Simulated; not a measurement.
Run times of several calculations on Al2Si2O7

Cell: 22 atoms, space group C2/c, a = 5.151 Å, b = 5.151 Å, c = 9.395 Å, α = 104.19°, β = 104.19°, γ = 95.93°.

All runs are DFT with the program on 1 thread of Intel Xeon Platinum 8488C (Sapphire Rapids) (x86_64; 16 cores open to the job, memory cap 3.0 GiB, no GPU), a shared host.

Problem. Rank the runs by wall time, shortest first.
A. single point, PBE, gradients read without the response of the cores, 420 eV, 5×5×3 k-points, smearing 0.02 eV
B. single point at relaxed positions, r2SCAN, gradients read without the response of the cores, 500 eV, 5×5×3 k-points, smearing 0.02 eV
C. relaxation of the ions, PBE, gradients read without the response of the cores, 420 eV, 5×5×3 k-points, smearing 0.02 eV

Solution. A (25 s, 0.68 GiB), B (45 s, 1.1 GiB), C (74 s, 0.73 GiB).
